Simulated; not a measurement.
**MgCd (Pmma): test of the smearing width from a Python script**

Aim: a test of the smearing width, for MgCd (Pmma), run from a script.

All numbers are computed with the Python package of the program. Level of theory: DFT PBEsol+D3(BJ), plane waves, PAW.

## Step 1: Starting point

The structure is orthorhombic, space group Pmma (No. 51). Conventional cell: a = 5.005 Å, b = 3.227 Å, c = 5.277 Å, α = 90.00°, β = 90.00°, γ = 90.00°. Mg (site symmetry mm2) has 8 Cd at 3.07 to 3.12 Å and 4 Mg at 3.15 to 3.23 Å in its first shell of neighbours. Cd (site symmetry mm2) is surrounded by 8 Mg at 3.07 to 3.12 Å and 4 Cd at 3.12 to 3.23 Å.

mgcd.cif, read by the script:

```cif
data_MgCd
_cell_length_a 5.005100
_cell_length_b 3.227100
_cell_length_c 5.277000
_cell_angle_alpha 90.00000
_cell_angle_beta 90.00000
_cell_angle_gamma 90.00000
_symmetry_space_group_name_H-M 'P 1'
_symmetry_Int_Tables_number 1
loop_
_symmetry_equiv_pos_as_xyz
'x, y, z'
loop_
_atom_site_label
_atom_site_type_symbol
_atom_site_fract_x
_atom_site_fract_y
_atom_site_fract_z
Mg1 Mg    0.250000    0.500000    0.682000
Mg2 Mg    0.750000    0.500000    0.318000
Cd3 Cd    0.250000    0.000000    0.177000
Cd4 Cd    0.750000    0.000000    0.823000
```

## Step 2: Script

smear_mgcd.py

```python
"""Smearing width test for MgCd."""

import logging
import sys

import dft as az
from ase.io import read

logging.basicConfig(stream=sys.stdout, format="%(levelname)s:%(name)s:%(message)s")
log = logging.getLogger("calc")
log.setLevel(logging.INFO)

atoms = read("mgcd.cif")
system = az.Crystal.from_ase(atoms)

job = (
    system.calculation()
    .functional("PBEsol", dispersion="d3bj")
    .kpoints(4, 7, 4, center="gamma")  # the mesh must be finer for metals
    .pseudopotentials("paw")
)

rows = []
for value in [0.3, 0.2, 0.1, 0.05]:
    r = job.occupations("cold", width=value).run(threads=1).report
    rows.append((value, r["free_energy_ev"] / len(r["lattice"]["sites"]), r["n_iterations"], r["n_kpoints"]))

log.info("  width (eV)   F/atom (eV)    iterations      k-points")
for row in rows:
    log.info(f"{str(row[0]):>12s}  {row[1]:12.5f}  {row[2]:12d}  {row[3]:12d}")

# the last row is the reference
for row in rows[:-1]:
    shift = 1000 * (row[1] - rows[-1][1])
    log.info(f"{row[0]}: {shift:+.2f} meV/atom" + ("  (within 5 meV)" if abs(shift) < 5 else ""))
```

## Step 3: The input behind the calls

The package turns the script's settings into the engine's input (first run):

```yaml
crystal:
  lattice:
    - [5.0051, 0.0, 0.0]
    - [0.0, 3.2271, 0.0]
    - [0.0, 0.0, 5.277]
  atoms:
    - { symbol: Mg, position: [0.24999999999999994, 0.5, 0.682] }
    - { symbol: Mg, position: [0.75, 0.5, 0.318] }
    - { symbol: Cd, position: [0.24999999999999994, 0.0, 0.177] }
    - { symbol: Cd, position: [0.75, 0.0, 0.8229999999999998] }
kpoints:
  mp_grid:
    grid: [4, 7, 4]
    shift: [0.0, 0.0, 0.0]
hamiltonian:
  xc: pbesol
  dispersion: d3bj
  pseudopotentials:
    kind: paw
scf:
  occupations:
    method: cold
    width: 0.3
```

## Step 4: The run

The run is started by

```bash
python smear_mgcd.py
```

Output:

```text
DeckWarning: basis.ecutwfc = 420 eV, auto-derived from the records' recommended cutoffs: set by Mg (normal level)
INFO:calc:  width (eV)   F/atom (eV)    iterations      k-points
INFO:calc:         0.3   -5048.50657             6            36
INFO:calc:         0.2   -5048.50575             6            36
INFO:calc:         0.1   -5048.50615             6            36
INFO:calc:        0.05   -5048.50622             6            36
INFO:calc:0.3: -0.34 meV/atom  (within 5 meV)
INFO:calc:0.2: +0.47 meV/atom  (within 5 meV)
INFO:calc:0.1: +0.07 meV/atom  (within 5 meV)
```

(Warnings from the package without file and line.)

It took 17 s on 1 thread of Arm Neoverse V1, shared host; peak memory 0.48 GiB.

## Step 5: Inputs of later runs

The engine's inputs for the other runs:

Run 2, against run 1:

```diff
@@ -23 +23 @@
-    width: 0.3
+    width: 0.2
```

Run 3, against run 1:

```diff
@@ -23 +23 @@
-    width: 0.3
+    width: 0.1
```

Run 4, against run 1:

```diff
@@ -23 +23 @@
-    width: 0.3
+    width: 0.05
```

## Step 6: The runs side by side

From the records of these 4 runs:

| run | width (eV) | energy from run 4 (meV/atom) | the same at zero width (meV/atom) | SCF cycles | CPU time (s) |
| --- | --- | --- | --- | --- | --- |
| 1 | 0.3 | -0.34 | 1.05 | 6 | 3.9 |
| 2 | 0.2 | 0.47 | 0.51 | 6 | 3.8 |
| 3 | 0.1 | 0.07 | -0.13 | 6 | 4 |
| 4 | 0.05 | 0.00 | 0.00 | 6 | 3.9 |

Energies are free energies F = E - TS of the smeared occupations. 

## Step 7: What came out

| quantity | value |
| --- | --- |
| runs compared | 4 |
| last run but one, from the last | +0.07 meV/atom |
| within 5 meV/atom of the last run from | 0.3 |

Going from 0.05 to 0.3 eV changes F by -0.3 meV an atom. This scheme is built to cancel the term in the square of the width, so the shifts stay small and are partly the mesh's error. Caveats:
- The mesh is modest for a metal, so energies can be off by several to tens of meV an atom and pressures by half a GPa or more; differences at equal mesh fare better.
- The narrowest width needs the finest mesh, so the last row is no converged reference.
